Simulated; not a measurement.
Runs of the program on PdPt. Symmetry: R-3m, No. 166, trigonal system. Conventional cell: a = 2.767 Å, b = 2.767 Å, c = 13.681 Å, α = 90.00°, β = 90.00°, γ = 120.00°. Pt (site symmetry -3m) has 6 Pt at 2.77 Å and 6 Pd at 2.78 Å as nearest neighbours. Pd (site symmetry -3m) is surrounded by 6 Pd at 2.77 Å and 6 Pt at 2.78 Å. The cell comes from a database or a generator and needn't be the stable form of this composition.

| task | level | potentials or basis | spin | k mesh | cutoff (eV) | basis error allowed | pressure (GPa) | V0 of scaled cells (Å³/atom) | B0 (GPa) |
| --- | --- | --- | --- | --- | --- | --- | --- | --- | --- |
| equation of state | PBEsol | all-electron LAPW, scalar-relativistic | off | 11 × 11 × 11 | - | 0.001 eV/atom | - | 14.74 | 248 |
| band structure | PBEsol | all-electron LAPW, scalar-relativistic | off | 11 × 11 × 11 | 272 | 0.001 eV/atom | -5.8 | - | - |
| band structure | PBEsol | all-electron LAPW, relativistic spinors | SOC, no magnetisation | 8 × 8 × 8 | 272 | 0.001 eV/atom | -5.2 | - | - |
| band structure | LDA | all-electron LAPW, scalar-relativistic | off | 11 × 11 × 11 | 272 | 0.001 eV/atom | (b) | - | - |
| equation of state | LDA | all-electron LAPW, scalar-relativistic | off | 11 × 11 × 11 | - | 0.001 eV/atom | - | 14.42 | (a) |
| band structure | PBEsol | all-electron LAPW, scalar-relativistic | off | 8 × 8 × 8 | 272 | 0.001 eV/atom | -5.4 | - | - |
| equation of state | PBEsol | all-electron LAPW, scalar-relativistic | off | 11 × 11 × 11 | - | 0.0005 eV/atom | - | 14.74 | 248 |

Alike in all rows: cell as given; smearing fermi-dirac 0.05 eV.

**Question.** Fill in the values left out.

**Answer.** (a) 271; (b) -11.3.

Caveats: the cell was scaled at fixed shape and fractional positions, which overstates the stiffness of a crystal with free parameters, most of all of layers and chains (some runs); the k mesh is thin for a metal, which can move the energy by tens of meV per atom (some runs).

Not every run made on this cell is shown here.

Wall time of the runs with 2 atoms in the input: LDA band structure, 76 s; PBEsol band structure (2 runs), 79 to 80 s each; PBEsol band structure with spin-orbit coupling, 10 min; PBEsol equation of state (2 runs), 10 to 12 min each; LDA equation of state, 12 min. They ran on one thread of various AMD EPYC, Arm Neoverse and Intel Xeon processors. Each time covers all that its run computed. The hosts were shared, and the program was a development build.
